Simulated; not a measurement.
# NbN: symmetry broken, then relaxed

Level of theory: DFT PBE, scalar-relativistic, plane waves, PAW. The runs took a 420 eV cutoff, a Γ-centred 14×14×14 mesh and Gaussian smearing (0.15 eV). No spin polarisation. Energies are free energies at this smearing, counted from the undisturbed cell; pressure is positive in compression.

Zero of the scan (relaxed at this level):

```yaml
crystal:
  lattice:
    - [0.00000, 2.21077, 2.21077]
    - [2.21077, 0.00000, 2.21077]
    - [2.21077, 2.21077, 0.00000]
  atoms:
    - { symbol: Nb, position: [0.50000, 0.50000, 0.50000] }
    - { symbol: N, position: [0.00000, 0.00000, 0.00000] }
```

The atoms are displaced (Å, in the unstrained cell):

| atom | ux | uy | uz |
| --- | --- | --- | --- |
| Nb1 | -0.010 | -0.006 | 0.067 |
| N2 | 0.010 | 0.006 | -0.067 |

The cell is strained by (0.0234, -0.0182, -0.0425, -0.0011, 0.0581, 0.0106) (xx, yy, zz, yz, xz, xy; engineering shear). Cell and atoms are then relaxed.

Problem. Does the relaxation return to the undisturbed structure?

Solution. Yes (up to a choice of domain or origin): same space group and volume, and an energy 0.0 meV/atom from it. The disturbance itself cost 121.5 meV/atom. The final space group reads Fm-3m (tolerance 0.05 Å) and the volume changes by 0.01 %.

Final structure:

```
Nb N
1.0
     0.00032    2.21080    2.21075
     2.21113    0.00002    2.21108
     2.21090    2.21088    0.00027
Nb N
1 1
Direct
  0.50000 0.50000 0.49999
  0.00000 0.00000 0.00001
```

The relaxation, step by step (energy from the first step; small jumps at an unchanged geometry come where the plane waves are selected anew for the new cell):

| step | ΔE (meV/atom) | largest force component (eV/Å) | pressure (GPa) |
| --- | --- | --- | --- |
| 1 | 0.0 | 1.751 | 19.36 |
| 2 | -92.3 | 0.807 | -2.02 |
| 3 | -110.1 | 0.488 | -0.76 |
| 4 | -119.3 | 0.005 | -0.07 |
| 5 | -119.3 | 0.000 | 0.00 |
| 6 | -121.5 | 0.000 | 0.26 |
| 7 | -121.5 | 0.000 | 0.00 |
| 8 | -121.5 | 0.000 | 0.00 |

Frames along the relaxation (Å, eV/Å):

```xyz
2
Lattice="0.076 2.169 2.116 2.327 0.010 2.181 2.274 2.182 0.063" Properties=species:S:1:pos:R:3:forces:R:3 pbc="T T T" step=1
Nb    2.330    2.175    2.243   -0.010    0.107   -1.751
N     0.008    0.006   -0.064    0.010   -0.107    1.751
2
Lattice="0.016 2.217 2.197 2.263 0.005 2.207 2.253 2.218 0.014" Properties=species:S:1:pos:R:3:forces:R:3 pbc="T T T" step=2
Nb    2.260    2.215    2.261    0.045    0.055   -0.807
N     0.006    0.004   -0.052   -0.045   -0.055    0.807
2
Lattice="-0.001 2.216 2.210 2.217 0.001 2.208 2.217 2.214 0.001" Properties=species:S:1:pos:R:3:forces:R:3 pbc="T T T" step=3
Nb    2.214    2.213    2.246    0.039    0.036   -0.488
N     0.003    0.003   -0.036   -0.039   -0.036    0.488
2
Lattice="0.004 2.211 2.208 2.215 0.001 2.211 2.212 2.211 0.003" Properties=species:S:1:pos:R:3:forces:R:3 pbc="T T T" step=4
Nb    2.216    2.212    2.212   -0.005   -0.001   -0.004
N     0.000    0.000    0.000    0.005    0.001    0.004
2
Lattice="0.003 2.210 2.209 2.214 0.000 2.212 2.212 2.211 0.003" Properties=species:S:1:pos:R:3:forces:R:3 pbc="T T T" step=5
Nb    2.215    2.211    2.212    0.000    0.000    0.000
N     0.000    0.000    0.000    0.000    0.000    0.000
2
Lattice="0.003 2.210 2.209 2.214 0.000 2.212 2.212 2.211 0.003" Properties=species:S:1:pos:R:3:forces:R:3 pbc="T T T" step=6
Nb    2.215    2.211    2.212    0.000    0.000    0.000
N     0.000    0.000    0.000    0.000    0.000    0.000
2
Lattice="0.000 2.211 2.211 2.211 0.000 2.211 2.211 2.211 0.000" Properties=species:S:1:pos:R:3:forces:R:3 pbc="T T T" step=7
Nb    2.211    2.211    2.211    0.000    0.000    0.000
N     0.000    0.000    0.000    0.000    0.000    0.000
2
Lattice="0.000 2.211 2.211 2.211 0.000 2.211 2.211 2.211 0.000" Properties=species:S:1:pos:R:3:forces:R:3 pbc="T T T" step=8
Nb    2.211    2.211    2.211    0.000    0.000    0.000
N     0.000    0.000    0.000    0.000    0.000    0.000
```

Cost: 3 runs of about 6.6 core-minutes in all, on Arm Neoverse V1 (shared hosts).